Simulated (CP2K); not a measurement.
**HgS: band structure with PBE**

HgS:

```xyz
2
Lattice="4.1378 0.0000 0.0000 2.0689 3.5834 0.0000 2.0689 1.1945 3.3785" Properties=species:S:1:pos:R:3 pbc="T T T"
Hg    0.0000    0.0000    0.0000
S     6.2067    3.5834    2.5339
```

Measurements of this composition are mostly on another form, of space group No. 152.

```
Program                                : CP2K 2026.2
Task                                   : band structure
Functional                             : PBE
Potentials or basis                    : POTENTIAL_UZH Hg GTH-PBE-q12, S GTH-PBE-q6; TZVP-MOLOPT-PBE-GTH basis
Density cutoff                         : 9184 eV
k mesh                                 : 8 × 8 × 8
Occupations                            : fermi-dirac, width 0.05 eV
Spin                                   : no spin polarisation
SCF solver                             : diagonalisation with k points
Quickstep method                       : GPW
EPS_DEFAULT                            : 1.0E-10
EPS_SCF                                : 1.0E-6
MAX_SCF                                : 100
SCF_GUESS                              : ATOMIC
k points reduced by the point group    : yes
Mesh centred on Gamma                  : yes
CHOLESKY                               : OFF
EPS_EIGVAL                             : 1.0E-7
MIXING METHOD                          : BROYDEN_MIXING
MIXING ALPHA                           : 0.4
NBUFFER                                : 8
NGRIDS                                 : 5
Basis sets                             : Hg TZVP-MOLOPT-PBE-GTH-q12, S TZVP-MOLOPT-PBE-GTH-q6
Potentials                             : Hg GTH-PBE-q12 of POTENTIAL_UZH, S GTH-PBE-q6 of POTENTIAL_UZH
ADDED_MOS                              : [10]
Points a segment of the path (NPOINTS) : 6
Bands added on the path                : 2
REL_CUTOFF (Ry)                        : 60 Ry
MIXING BETA (1/bohr)                   : 1.5 1/bohr
CUTOFF of the grids                    : 675 Ry
```

```
Pressure               : 5.1 GPa
Band gap on the k mesh : none (metal or under the smearing width)
Mulliken charges       : Hg +0.63; S -0.63 e
```

Levels at the corners of the path, in eV from the Fermi level:
| point | band 7 | band 8 | band 9 | band 10 | band 11 | band 12 |
| --- | --- | --- | --- | --- | --- | --- |
| Γ | -0.50 | -0.06 | -0.06 | -0.06 | 5.98 | 5.98 |
| X | -4.94 | -2.41 | -2.41 | 3.20 | 3.40 | 8.55 |
| W | -5.23 | -2.91 | -2.40 | 3.79 | 5.32 | 6.78 |
| K | -5.18 | -2.96 | -1.96 | 3.30 | 4.70 | 8.20 |
| Γ | -0.50 | -0.06 | -0.06 | -0.06 | 5.98 | 5.98 |
| L | -5.60 | -1.05 | -1.05 | 1.55 | 6.75 | 6.75 |
| U | -5.18 | -2.96 | -1.96 | 3.30 | 4.70 | 8.20 |
| W | -5.23 | -2.91 | -2.40 | 3.79 | 5.32 | 6.78 |
| L | -5.60 | -1.05 | -1.05 | 1.55 | 6.75 | 6.75 |
| K | -5.18 | -2.96 | -1.96 | 3.30 | 4.70 | 8.20 |
| U | -5.18 | -2.96 | -1.96 | 3.30 | 4.70 | 8.20 |
| X | -4.94 | -2.41 | -2.41 | 3.20 | 3.40 | 8.55 |

It took 35 s on 1 thread of Arm Neoverse V2, with other jobs on the host, peak memory 0.43 GiB.

Caveat: Mulliken charges move with the basis; spin-orbit coupling is left out, which moves the levels of the heavy elements; the basis of atomic orbitals isn't converged, which shifts pressures, moduli and gaps.
